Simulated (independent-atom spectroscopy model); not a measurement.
K₂PtBr₄: calculated X-ray and electron spectroscopy data

Density 4.113 g/cm³ (from a DFT-relaxed cell); formula mass 593 g/mol; mass fractions K 13.2 %, Pt 32.9 %, Br 53.9 %.

**Electron mean free paths.** Computed with TPP-2M (inelastic) and free-atom Dirac partial waves (elastic, transport); the effective attenuation length for overlayers is L = λ(1 − 0.738 ω) with albedo ω = λ/(λ + λ_tr). The TPP-2M gap parameter is set to 0, which shortens the paths if the solid is an insulator. Both formulas are extrapolated above 2 keV.

TPP-2M valence count per formula unit: 40; free-electron plasmon energy 15.2 eV.

```tsv
energy (eV)	inelastic λ (nm)	elastic (nm)	transport (nm)	albedo	attenuation length (nm)
100	0.536	0.515	1.67	0.243	0.439
700	1.76	1.42	6.11	0.224	1.47
1400	3.01	2.07	13.4	0.183	2.60
3000	5.55	3.24	36.4	0.132	5.01
4250	7.40	4.03	59.8	0.110	6.80
6300	10.3	5.21	107	0.088	9.62
8000	12.6	6.11	152	0.076	11.9
10000	15.2	7.08	213	0.067	14.5
```

**Photoelectron survey.** Simulated without chemical shifts from Dirac-Slater cross sections, dipole angular factors and TPP-2M paths; analyser transmission is flat. The TPP-2M gap parameter is set to 0, which shortens the paths if the solid is an insulator. At this photon energy non-dipole terms are ignored and TPP-2M is extrapolated. Listed are full shells bound by more than 14 eV, with kinetic energy above 150 eV and area above 1 % of the strongest (a doublet is listed only if both partners pass the cuts on binding and kinetic energy, and then whole if its stronger partner passes 1 %); Auger lines and the 2s levels of N, O and F are left out, and shallow levels are bands in real solids.

Conditions: photon energy 9251.7 eV, 45° between source and analyser.

| binding energy (eV) | assignment | relative intensity |
| --- | --- | --- |
| 27.0 | Br 4s | 2.2 |
| 51.7 | Pt 5p3/2 | 3.9 |
| 65.3 | Pt 5p1/2 | 2.5 |
| 69.0 | Br 3d5/2 | 1.1 |
| 70.0 | Br 3d3/2 | 0.79 |
| 71.2 | Pt 4f7/2 | 1.5 |
| 74.5 | Pt 4f5/2 | 1.2 |
| 101.7 | Pt 5s | 2.5 |
| 182.0 | Br 3p3/2 | 14.1 |
| 189.0 | Br 3p1/2 | 7.9 |
| 257.0 | Br 3s | 18.7 |
| 294.6 | K 2p3/2 | 1.8 |
| 297.3 | K 2p1/2 | 0.97 |
| 314.6 | Pt 4d5/2 | 15.7 |
| 331.6 | Pt 4d3/2 | 11.8 |
| 378.6 | K 2s | 7.5 |
| 519.4 | Pt 4p3/2 | 22.9 |
| 609.1 | Pt 4p1/2 | 13.8 |
| 725.4 | Pt 4s | 11.5 |
| 1550.0 | Br 2p3/2 | 85.9 |
| 1596.0 | Br 2p1/2 | 47.8 |
| 1782.0 | Br 2s | 100.0 |
| 2122.0 | Pt 3d5/2 | 64.3 |
| 2202.0 | Pt 3d3/2 | 47.9 |
| 2645.0 | Pt 3p3/2 | 79.0 |
| 3027.0 | Pt 3p1/2 | 44.1 |
| 3296.0 | Pt 3s | 31.3 |
| 3608.4 | K 1s | 73.3 |

**X-ray fluorescence.** Calculated with the Sherman equation for a thick sample under monochromatic light: primary fluorescence only, ideal detector. Only a fixed set of main lines is modelled (Kα, Kβ; from Sc Lℓ, Lη, Lα, Lβ1-4,6,15, Lγ1-3; from Gd Mα and Mβ, which are rough), and Siegbahn partners within 80 eV are merged at their weighted mean. Lines under 1 keV or 0.3 % are left out.

Conditions: 8.048 keV photons, incidence 45°, take-off 45° from the surface.

| energy (keV) | assignment | relative intensity | depth (μm) |
| --- | --- | --- | --- |
| 1.293 | Br Lℓ | 0.55 | 0.84 |
| 1.481 | Br Lα1,2 | 16.9 | 1.1 |
| 1.526 | Br Lβ1 | 8.5 | 1.2 |
| 1.598 | Br Lβ3,4 | 0.89 | 0.48 |
| 2.050 | Pt Mα1,2 | 15.9 | 0.76 |
| 2.127 | Pt Mβ | 8.7 | 0.81 |
| 3.313 | K Kα1,2 | 100.0 | 1.4 |
| 3.590 | K Kβ1,3 | 13.8 | 1.7 |

The depth is the 1/e sampling depth of each line in this geometry.

**X-ray optical constants.** Calculated from Henke scattering factors for independent atoms, n = 1 − δ + iβ; rough below about 100 eV and near edges. The attenuation length counts photoabsorption alone, and no critical angle is given where β exceeds 0.3 δ.

```csv
hν (eV),δ,β,attenuation length (μm),critical angle (°)
76.3,2.503e-02,1.227e-02,0.105,–
277,3.154e-03,3.426e-03,0.104,–
2984.3,7.662e-05,1.904e-05,1.74,0.709
5280,2.608e-05,3.054e-06,6.12,0.414
8030,1.116e-05,6.617e-07,18.6,0.271
8047.8,1.111e-05,6.563e-07,18.7,0.270
9330,8.195e-06,3.805e-07,27.8,0.232
12398.4,4.506e-06,2.382e-07,33.4,0.172
22162.9,1.505e-06,7.504e-08,59.3,0.0994
```

The total electron density is 1.07 per Å³.
